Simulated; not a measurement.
# Ti2O: stress in a strained cell

Ti2O is deformed so: zz strain of -1 %. What stress and forces result, by LAPW, PAW and all-electron datasets made for the crystal?

Computed with an electronic-structure code (DFT PBEsol, scalar-relativistic, unless a step's input says otherwise).

**1. The system as given**

The structure is trigonal, space group P-3m1 (No. 164). Conventional cell: a = 2.919 Å, b = 2.919 Å, c = 4.713 Å, α = 90.00°, β = 90.00°, γ = 120.00°. Ti (site symmetry 3m) has 3 O at 2.14 Å in its first shell of neighbours. O (site symmetry -3m) is surrounded by 6 Ti at 2.14 Å.

Coordinates:

```
Ti O
1.0
     2.91940    0.00000    0.00000
    -1.45970    2.52827    0.00000
     0.00000    0.00000    4.71300
Ti O
2 1
Direct
  0.66667 0.33333 0.27874
  0.33333 0.66667 0.72126
  0.00000 0.00000 0.00000
```

Atoms are numbered in the order of the input: Ti1, Ti2, O3.

**2. The deformed structure**

Space group P-3m1 before, P-3m1 after.

**3. LAPW, all electrons**

input.yaml reads:

```yaml
crystal:
  lattice:
    - [2.9193980238, 0.0, 0.0]
    - [-1.4596990119, 2.5282728524, 0.0]
    - [0.0, 0.0, 4.66587]
  atoms:
    - { symbol: Ti, position: [0.6666666667, 0.3333333333, 0.27874] }
    - { symbol: Ti, position: [0.3333333333, 0.6666666667, 0.72126] }
    - { symbol: O, position: [0.0, 0.0, 0.0] }
kpoints:
  mp_grid: { grid: [13, 13, 7] }
  band_path:
    path:
      - [0.0, 0.0, 0.0]
      - [0.5, 0.0, 0.0]
      - [0.3333333333, 0.3333333333, 0.0]
      - [0.0, 0.0, 0.0]
      - [0.0, 0.0, 0.5]
      - [0.5, 0.0, 0.5]
      - [0.3333333333, 0.3333333333, 0.5]
      - [0.0, 0.0, 0.5]
      - [0.5, 0.0, 0.5]
    npoints: 5
scf:
  occupations: { method: fermi_dirac, width: 0.05 }
hamiltonian:
  xc: pbesol
  pseudopotentials: { kind: all_electron, lapw: { basis_error: 0.001 } }
output:
  forces: true
  stress: true
  eigenvalues: true
```

Started as:

```bash
dft run input.yaml --threads 1 --pin off --max-ram 4096MiB --backend cpu --events-out ev --progress --plain --runs-dir out
```

The log of the run, shortened:

```text
LAPW: plane waves up to 9.555 Å⁻¹, error target 1.0e-3 eV per atom; small_component_spin mean_spin; O in spheres of 0.983 Å, 8 of its electrons in bands, Dirac shells []; Ti in spheres of 1.146 Å, 18 of its electrons in bands, Dirac shells []
[...]
Pseudopotentials: kind: all_electron
Pseudopotential: Ti, LAPW, valence charge 18, Koelling and Harmon's equation, gaussian nucleus
Pseudopotential: O, LAPW, valence charge 8, Koelling and Harmon's equation, gaussian nucleus
Functional definition: PBEsol
[...]
Crystal: 3 atoms, lattice volume = 34.439 Å³
Basis set: ecut = 347.83703268775616 eV, 537 PW (Γ), exchange–correlation at level 2
Bands: 27, of which v1, the nominal top of the filled ones, is band 22 counted from 1 (21 counted from 0)
Symmetry: 12 space group operations
Space group: P-3m1 (ITA 164), of the structure as read, at distance tolerance 3.3e-5 Å
k-points: 126 of 1183
[...]
SCF iter   1: F=—  HF=-48461.401440 eV  |F-HF|=—  |Δ(HF+E_count)|=         —  Δρ=8.03e-2  dr2=2.40e0  ethr=5.45e-3  ⟨swp⟩=2.0  Hψ=21963  notcnv=0
[...]
the basis was enlarged: its passes take 507.2 KiB over the memory plan, 1 of 1 planned eigensolver slots
[...]
SCF iter  11: F=-48460.009957 eV  HF=-48460.009957 eV  |F-HF|=1.09e-8  |Δ(HF+E_count)|=   1.75e-8  Δρ=5.01e-6  dr2=1.08e-8  ethr=2.53e-10  ⟨swp⟩=2.0  Hψ=10634  notcnv=0
[...]
NSCF: frozen V_eff on 41 k-points
SCF converged after 11 iterations
Free energy (F): -48460.009957 eV
[...]
E sigma→0 (E₀):  -48460.006453 eV
Entropy (-TS):   -0.007008 eV (-2.336 meV/atom)
Fermi energy:    16.638398 eV
[...]
--- Forces (eV/Å), atoms counted from 1 ---
  atom   1  Ti     0.00000000     0.00000000    -1.40691467
  atom   2  Ti     0.00000000    -0.00000000     1.40691467
  atom   3  O      0.00000000     0.00000000     0.00000000
[...]
--- Stress (GPa, compression-positive) ---
        4.090170       0.000000      -0.000000
        0.000000       4.090170      -0.000000
       -0.000000      -0.000000      12.181182
  P = ⅓ Tr σ = 6.7872 GPa (67.872 kbar)
--- Band table (eV; the first three rows and the last of 126) ---
[...]
```

It took 31 s on 1 thread of Intel Xeon Platinum 8488C (Sapphire Rapids), shared host; peak memory 0.65 GiB.

In short: pressure 6.79 GPa; no gap; largest force 1.407 eV/Å.

**4. PAW on the default files**

input.yaml reads:

```yaml
crystal:
  lattice:
    - [2.9193980238, 0.0, 0.0]
    - [-1.4596990119, 2.5282728524, 0.0]
    - [0.0, 0.0, 4.66587]
  atoms:
    - { symbol: Ti, position: [0.6666666667, 0.3333333333, 0.27874] }
    - { symbol: Ti, position: [0.3333333333, 0.6666666667, 0.72126] }
    - { symbol: O, position: [0.0, 0.0, 0.0] }
kpoints:
  mp_grid: { grid: [13, 13, 7] }
scf:
  occupations: { method: fermi_dirac, width: 0.05 }
hamiltonian:
  xc: pbesol
  pseudopotentials: { kind: paw }
output:
  forces: true
  stress: true
  eigenvalues: true
  efg: { contact_densities: true }
  write_density: true
  write_potential: true
  elf: true
  volumetric_format: npy
```

Started as:

```bash
dft run input.yaml --threads 1 --pin off --max-ram 4096MiB --backend cpu --events-out ev --progress --plain --runs-dir out
```

The log of the run:

```text
Engine: dft
Pseudopotentials: kind: paw
Pseudopotential: Ti, paw, valence charge 12, recommended cutoff 420 eV (normal)
Pseudopotential: O, paw, valence charge 6, recommended cutoff 420 eV (normal)
[... 1 set-up line as earlier in the session ...]
  exchange = pbesol_x
  correlation = pbesol_c
Crystal: 3 atoms, lattice volume = 34.439 Å³
Basis set: ecut = 420 eV, 687 PW (Γ), exchange–correlation on 40×40×64 points (8 copies of the dense FFT grid, shifted against one another)
Bands: 19, of which v1, the nominal top of the filled ones, is band 15 counted from 1 (14 counted from 0)
[... 2 set-up lines as earlier in the session ...]
k-points: 126 of 1183
Non-local potential: Ti, projectors of the file, l = 0: 3, l = 1: 2, l = 2: 3, l = 3: 1
Non-local potential: O, projectors of the file, l = 0: 2, l = 1: 2, l = 2: 1
PAW form: soft (Blöchl's): semilocal exchange-correlation on the pseudo side does not see the compensation charge
PAW frozen core: Ti, regenerated for the run's functional, and the local potential with it (the file was generated under x = pbe(κ = 0.804, μ = 0.2195149727645171), c = pbe(β = 0.06672455060314922))
PAW frozen core: O, regenerated for the run's functional, and the local potential with it (the file was generated under x = pbe(κ = 0.804, μ = 0.2195149727645171), c = pbe(β = 0.06672455060314922))
PAW one-centre angular grid: Ti, 590 points (default); XC on 64 Gauss nodes
PAW one-centre angular grid: O, 110 points (default); XC on 64 Gauss nodes
Initial density: superposition of atomic densities (neutral atoms: chi_scale 0, normalization atom), corrected by the library's trained network
Initial wavefunctions: pseudopotential atomic-orbital guess
Functional: x = pbesol(κ = 0.804, μ = 0.12345679012345678), c = pbesol(β = 0.046)
SCF iter   1: F=—  HF=-5511.720850 eV  |F-HF|=—  |Δ(HF+E_count)|=         —  Δρ=1.39e-2  dr2=6.66e-2  ethr=1.77e-3  ⟨swp⟩=4.2  Hψ=8956  notcnv=0
preconditioner: auto → none  [metal: Δε(μ)=0.055 eV  Ē_g=8.143 eV  σ=0.050 eV  W_gap=0.27  n_scr=8 (ndim 8)  ℏωp=23.7 eV  f_vac=0.000  D(μ)=0.80/eV (n_scr^D=2)  sad-step TF]
SCF iter   2: F=—  HF=-5511.708652 eV  |F-HF|=—  |Δ(HF+E_count)|=   1.22e-2  Δρ=6.60e-3  dr2=2.14e-2  ethr=2.22e-4  ⟨swp⟩=2.0  Hψ=3861  notcnv=0
SCF iter   3: F=—  HF=-5511.703917 eV  |F-HF|=—  |Δ(HF+E_count)|=   4.73e-3  Δρ=1.50e-3  dr2=1.30e-3  ethr=7.13e-5  ⟨swp⟩=2.0  Hψ=3658  notcnv=0
SCF iter   4: F=—  HF=-5511.703593 eV  |F-HF|=—  |Δ(HF+E_count)|=   3.25e-4  Δρ=4.17e-4  dr2=5.33e-5  ethr=4.34e-6  ⟨swp⟩=2.0  Hψ=3753  notcnv=0
SCF iter   5: F=—  HF=-5511.703558 eV  |F-HF|=—  |Δ(HF+E_count)|=   3.46e-5  Δρ=1.36e-4  dr2=5.17e-6  ethr=1.78e-7  ⟨swp⟩=2.0  Hψ=3713  notcnv=0
SCF iter   6: F=-5511.703558 eV  HF=-5511.703558 eV  |F-HF|=1.47e-7  |Δ(HF+E_count)|=   1.81e-7  Δρ=2.85e-5  dr2=8.11e-8  ethr=3.33e-10  ⟨swp⟩=5.8  Hψ=14930  notcnv=0
the search or the solves at the SCF's close seem to have found levels that the self-consistency loop had missed (the run counts 1). By its estimate they hold under 1e-12 electrons; where the run keeps them, the occupations were computed again with them
SCF 1 converged in 6 iterations: F = -5511.703558 eV  dr2 = 8.11e-8
SCF converged after 6 iterations
Free energy (F): -5511.703558 eV
Harris-Foulkes:  -5511.703558 eV  (|F-HF|=1.47e-7)
Internal energy: -5511.696555 eV  (E = F + TS)
E sigma→0 (E₀):  -5511.700057 eV
Entropy (-TS):   -0.007003 eV (-2.334 meV/atom)
Fermi energy:    16.201945 eV
--- Per-component energies (eV) ---
  E_band       = -231.687717
  E_kinetic    = 726.211425
  E_local      = -1652.957285  (includes V_loc(G=0)·N_el)
  E_nonlocal   = 65.892569
  E_hartree    = 673.286842
  E_xc         = -269.409457
  E_vxc        = -340.804707  (∫ρ·V_xc dr)
  E_paw        = -2197.429746  (= ΣΔE_a)
  E_vpaw       = -376.601213  (= ΣTr[D̂ρ^β])
  E_aug_tail   = 0.002615  (compensation charges beyond the density's cutoff)
  E_ewald      = -2857.607575
  E_core_change = 0.314057  (= ΣΔE_core)
  E_smearing   = -0.007003  (= −TS)
  E_closure    = 0.000000  (closes the sum)
  Σ components = -5511.703558   (vs F -5511.703558, Δ=0.00e0)
--- Forces (eV/Å), atoms counted from 1 ---
  atom   1  Ti     0.00000000     0.00000000    -1.40592142
  atom   2  Ti    -0.00000000    -0.00000000     1.40592142
  atom   3  O     -0.00000000     0.00000000     0.00000000
  max |Σ_I F_I| component: 9.25e-18 eV/Å
--- Stress (GPa, compression-positive) ---
        4.076659       0.000000       0.000000
        0.000000       4.076659       0.000000
        0.000000      -0.000000      12.204274
  P = ⅓ Tr σ = 6.7859 GPa (67.859 kbar)
--- PAW observables at the nuclei: V_zz in 10²¹ V/m², potentials from the cell's mean, atoms counted from 1 ---
  atom   1  Ti V_zz =    -0.881486   η = 0.0000   by run symmetry: allowed
            electrostatic potential = -2533.894717 V   contact ρ = 56641.205760 e/Å³
  atom   2  Ti V_zz =    -0.881486   η = 0.0000   by run symmetry: allowed
            electrostatic potential = -2533.894717 V   contact ρ = 56641.205760 e/Å³
  atom   3  O  V_zz =    -0.855569   η = 0.0000   by run symmetry: allowed
            electrostatic potential = -627.498221 V   contact ρ = 2143.054676 e/Å³
--- Band table (eV; the first three rows and the last of 126) ---
  k-point 0: bands = ["-40.6944", "-40.4949", "-17.5740", "-16.7572", "-16.7572", "-16.6214", "-16.6198", "-16.6198", "-4.8622", "8.4870", "10.3092", "10.3092", "12.5004", "15.7686", "16.5756", "16.6046", "16.6046", "17.1211", "17.1211"]
  k-point 1: bands = ["-40.6886", "-40.5009", "-17.5334", "-16.7546", "-16.7546", "-16.6681", "-16.6224", "-16.6224", "-4.8461", "8.3842", "10.2899", "10.2899", "12.7447", "15.5324", "16.5872", "16.5872", "16.8501", "17.0729", "17.0729"]
  k-point 2: bands = ["-40.6738", "-40.5162", "-17.4211", "-16.7938", "-16.7482", "-16.7482", "-16.6288", "-16.6288", "-4.8097", "8.1753", "10.2468", "10.2468", "13.3453", "15.1551", "16.3960", "16.3960", "17.2912", "17.4403", "17.4403"]
  k-point 125: bands = ["-40.5055", "-40.4930", "-17.3026", "-17.2998", "-17.1656", "-17.0265", "-16.7346", "-16.7150", "-4.3005", "8.3867", "8.7163", "9.2549", "14.4965", "15.2739", "15.3115", "17.4452", "17.5881", "18.0525", "18.9951"]
```

Wall time 4.3 s (1 thread of Intel Xeon Platinum 8488C (Sapphire Rapids), shared host); peak memory 0.46 GiB.

Result: pressure 6.79 GPa; no gap; largest force 1.406 eV/Å; Vzz Ti1 -0.88 (η = 0.00), O3 -0.86 (η = 0.00) (10²¹ V/m²).

Density in a lattice plane of the grid's cell (edges 2.92 and 4.67 Å, at 0.000 of the third edge), which holds O.

Values in e/Å³, 12 rows by 8 columns:
```
4.61 2.65 0.76 0.26 0.17 0.26 0.76 2.65
0.87 0.63 0.35 0.30 0.33 0.30 0.35 0.63
0.23 0.22 0.26 0.50 0.74 0.50 0.26 0.22
0.16 0.18 0.25 0.48 0.67 0.48 0.25 0.18
0.18 0.19 0.23 0.30 0.35 0.30 0.23 0.19
0.19 0.20 0.22 0.26 0.27 0.26 0.22 0.20
0.18 0.19 0.23 0.30 0.35 0.30 0.23 0.19
0.16 0.18 0.25 0.48 0.67 0.48 0.25 0.18
0.23 0.22 0.26 0.50 0.74 0.50 0.26 0.22
0.87 0.63 0.35 0.30 0.33 0.30 0.35 0.63
4.61 2.65 0.76 0.26 0.17 0.26 0.76 2.65
7.61 4.85 1.17 0.29 0.16 0.29 1.17 4.85
```
Columns run along the first of these edges and rows up along the second, over one cell in 8 and 12 even steps from the bottom left corner. Atoms in the plane (fractional): O at (0.00, 0.00).

ELF in the same plane.

Values, 12 rows by 8 columns:
```
0.72 0.81 0.67 0.18 0.06 0.18 0.67 0.81
0.75 0.63 0.21 0.08 0.10 0.08 0.21 0.63
0.23 0.14 0.08 0.21 0.32 0.20 0.08 0.15
0.25 0.19 0.12 0.20 0.29 0.20 0.12 0.19
0.56 0.48 0.29 0.18 0.16 0.18 0.29 0.48
0.68 0.63 0.47 0.29 0.23 0.29 0.47 0.63
0.56 0.48 0.29 0.18 0.16 0.18 0.29 0.48
0.25 0.19 0.12 0.20 0.29 0.20 0.12 0.19
0.23 0.15 0.08 0.20 0.32 0.21 0.08 0.14
0.75 0.63 0.21 0.08 0.10 0.08 0.21 0.63
0.72 0.81 0.67 0.18 0.06 0.18 0.67 0.81
0.21 0.68 0.77 0.33 0.10 0.33 0.77 0.68
```
Columns run along the first of these edges and rows up along the second, over one cell in 8 and 12 even steps from the bottom left corner. Atoms in the plane (fractional): O at (0.00, 0.00).

Both are smooth fields of the valence electrons: close to the nuclei they are not physical.

Outside the cores ELF peaks at 0.85 between the atoms, 1.7 Å from Ti; 0.82 in the shell around O, 0.6 Å from O.

**5. All-electron PAW on datasets made for the crystal**

Changes to input.yaml since step 4:

```diff
@@ -15,3 +15,3 @@
   xc: pbesol
-  pseudopotentials: { kind: paw }
+  pseudopotentials: { kind: all_electron, datasets: crystal }
 output:
@@ -21,5 +21 @@
   efg: { contact_densities: true }
-  write_density: true
-  write_potential: true
-  elf: true
-  volumetric_format: npy
```

Started as:

```bash
dft run input.yaml --threads 1 --pin off --max-ram 4096MiB --backend cpu --events-out ev --progress --plain --runs-dir out
```

The log of the run, shortened:

```text
[...]
band count auto-derived: 25 (N_el = 30.0; filled up to band 15; 19 by the electrons, moments and atoms)
[...]
[... 1 set-up line as earlier in the session ...]
Pseudopotential: Ti, paw, valence charge 12, recommended cutoff 380 eV (normal), Koelling and Harmon's equation, gaussian nucleus
Pseudopotential: O, paw, valence charge 6, recommended cutoff 380 eV (normal), Koelling and Harmon's equation, gaussian nucleus
[... 1 set-up line as earlier in the session ...]
[...]
Crystal: 3 atoms, lattice volume = 34.439 Å³
Basis set: ecut = 380 eV, 579 PW (Γ), exchange–correlation on 40×40×60 points (8 copies of the dense FFT grid, shifted against one another)
Bands: 25, of which v1, the nominal top of the filled ones, is band 15 counted from 1 (14 counted from 0)
[... 2 set-up lines as earlier in the session ...]
k-points: 126 of 1183
[...]
  atom   2  Ti    -0.00000000    -0.00000000     1.40673378
  atom   3  O     -0.00000000     0.00000000     0.00000000
[...]
--- Stress (GPa, compression-positive) ---
        4.089637       0.000000      -0.000000
        0.000000       4.089637      -0.000000
        0.000000      -0.000000      12.180572
  P = ⅓ Tr σ = 6.7866 GPa (67.866 kbar)
--- PAW observables at the nuclei: V_zz in 10²¹ V/m², potentials from the cell's mean, atoms counted from 1 ---
  atom   1  Ti V_zz =    -0.849745   η = 0.0000   by run symmetry: allowed
            electrostatic potential = -2532.407844 V   contact ρ = 56688.160717 e/Å³
  atom   2  Ti V_zz =    -0.849745   η = 0.0000   by run symmetry: allowed
            electrostatic potential = -2532.407844 V   contact ρ = 56688.160717 e/Å³
  atom   3  O  V_zz =    -0.839504   η = 0.0000   by run symmetry: allowed
            electrostatic potential = -626.724920 V   contact ρ = 2143.575049 e/Å³
--- Band table (eV; the first three rows and the last of 126) ---
[... band rows left out ...]
[...]
```

Wall time 17 s (1 thread of Intel Xeon Platinum 8488C (Sapphire Rapids), shared host); peak memory 0.71 GiB.

Read from it: pressure 6.79 GPa; no gap; largest force 1.407 eV/Å; Vzz Ti1 -0.85 (η = 0.00), O3 -0.84 (η = 0.00) (10²¹ V/m²).

**6. Stress and forces compared**

Stress (GPa, compression positive):

```csv
method,xx,yy,zz,yz,xz,xy
LAPW,4.09,4.09,12.18,0.00,0.00,0.00
PAW,4.08,4.08,12.20,0.00,0.00,0.00
crystal datasets,4.09,4.09,12.18,0.00,0.00,0.00
```

Forces (eV/Å):

```csv
atom,LAPW x,LAPW y,LAPW z,PAW x,PAW y,PAW z,crystal datasets x,crystal datasets y,crystal datasets z
Ti1,0.000,0.000,-1.407,0.000,0.000,-1.406,0.000,0.000,-1.407
Ti2,0.000,0.000,1.407,0.000,0.000,1.406,0.000,0.000,1.407
O3,0.000,0.000,0.000,0.000,0.000,0.000,0.000,0.000,0.000
```

| method | pressure (GPa) | largest force (eV/Å) | Vzz Ti1 (10²¹ V/m²) | Vzz O3 (10²¹ V/m²) | SCF cycles, by the record's count |
| --- | --- | --- | --- | --- | --- |
| LAPW | 6.79 | 1.407 | – | – | 11 |
| PAW | 6.79 | 1.406 | -0.88 | -0.86 | 6 |
| crystal datasets | 6.79 | 1.407 | -0.85 | -0.84 | 9 |

**7. Outcome**

| quantity | value |
| --- | --- |
| pressure | LAPW 6.79, PAW 6.79, crystal datasets 6.79 GPa |
| largest shear or deviatoric stress (LAPW) | 5.39 GPa |

**Reading.** The largest part of the stress beyond the pressure is 5.39 GPa in size, in the zz component; the atoms are carried along and not relaxed. No run of the undeformed cell stands beside it, so pressure and stress hold what the given cell had before the change, as far as its symmetry allows. PAW: stress within 0.03 GPa of LAPW, forces within 1 meV/Å. Crystal datasets: stress within 0.01 GPa of LAPW, forces within 1 meV/Å.
